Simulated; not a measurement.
SrGaSiH: reading a single point

```
Sr Ga H Si
1.0
     2.10119    3.63936    0.00000
    -2.10119    3.63936    0.00000
     0.00000    0.00000    5.01955
Sr Ga H Si
1 1 1 1
Direct
  0.00000 0.00000 0.00000
  0.66670 0.66660 0.54940
  0.66670 0.66660 0.90310
  0.33330 0.33340 0.44440
```

Single point with PBE, no spin polarisation. Cutoff 420 eV, PAW datasets, 9×9×7 Γ-centred k mesh, fermi-dirac filling (width 0.1 eV).

Are the atoms at rest?

Nearly at rest: the largest force is 0.011 eV/Å.

What is the formation energy?

-0.42 eV an atom against the elements' usual phases (free molecules for gases, crystals otherwise, with no correction for O₂ or N₂), so it is bound against them; other compounds may still compete. Relaxing would lower it.

Give the Bader charges.

Bader charges in e: Sr +1.37, Ga +0.13, Si -0.92, H -0.58. In the mean Sr gives up most and Si takes most.

Metal or insulator? Give the gap.

The gap is 0.47 eV, indirect (the least direct gap found is 1.06 eV).

Is the cell too large or too small?

The pressure is -0.5 GPa (compression positive), so with the atoms held at these fractions the cell would first shrink.

Describe some of the short contacts.

Ga–H at 1.78 Å: least valence density 0.50 e/Å³ and ELF 0.51 there. Sr–H at 2.47 Å: least valence density 0.15 e/Å³ and ELF 0.10 there, a closed-shell (ionic or weak) contact. These are pseudo-fields; inside the PAW spheres they differ from the all-electron ones.

Origin: a database entry at a rescaled volume. Caveats: the mesh misses a band edge that the path finds.

Cost: the run behind this (4 atoms in its input) took 52 s of wall time on one thread (processor not recorded). The program was a development build.
